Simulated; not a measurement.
TlF: how strain makes field gradients

```xyz
2
Lattice="-1.8855 1.8855 3.0575 1.8855 -1.8855 3.0575 1.8855 1.8855 -3.0575" Properties=species:S:1:pos:R:3 pbc="T T T"
Tl    0.0000    0.0000    0.0000
F     0.0000    0.0000    3.0575
```

Atom numbers follow the list: Tl1, F2.

The conventional cell has a = 3.771 Å, b = 3.771 Å, c = 6.115 Å, α = 90.00°, β = 90.00°, γ = 90.00°. Tl (atom 1) is surrounded by 6 F at 2.67 to 3.06 Å. F (atom 2) is surrounded by 6 Tl at 2.67 to 3.06 Å.

The cell is COD entry 1542071, as deposited and not checked against the literature; nothing was relaxed.

Theory: DFT, LDA, all-electron PAW with datasets made for the crystal, scalar-relativistic.

Settings: a Γ-centred 10×10×10 k mesh, Fermi–Dirac smearing of 0.02 eV, cutoff 260 eV (chosen by the program for this cell), no spin polarisation.

The strain is applied along the Cartesian axes of the cell as listed (the other components stay zero). Fractional coordinates are held (clamped ions).

The columns are Cartesian components of the electric field gradient at the nuclei, in 10²¹ V/m².

Spin–orbit coupling is left out, which moves gradients at and beside heavy atoms by some per cent and at worst by a factor of two.

Only quantities that a quadratic follows smoothly over the whole series are listed; rougher ones are left out.

| εxx = εyy | Vzz at Tl1 | Vzz at F2 |
| --- | --- | --- |
| -0.0200 | 18.50 | -0.12 |
| -0.0100 | 17.04 | -0.17 |
| 0.0000 | 15.64 | -0.21 |
| 0.0200 | 12.98 | -0.27 |

Question: Fit the series and give the gradient–strain slopes.

Answer: Least-squares fits y = p0 + p1 x + p2 x² to the rows give Vzz at Tl1: p1 = -138, p2 = 250; Vzz at F2: p1 = -3.74, p2 = 39. The slopes p1 are in 10²¹ V/m² per unit strain, for clamped ions.

Question: One run, at εxx = εyy = 0.0100, is withheld. Predict its row.

Answer: The fits give 14.28, -0.24; the run gave 14.28, -0.24.

Run times: 5 timed runs behind this (inputs of 2 atoms) needed 9.1 to 15 s of wall time each (median 10 s), on one thread of Arm Neoverse V2 or Intel Xeon Platinum 8488C (Sapphire Rapids). Launch command: `dft run input.yaml --threads 1 --pin off --max-ram 3072MiB --backend cpu --events-out ev --progress --plain --runs-dir out`. The hosts were shared, so the times are rough. The program was a development build.
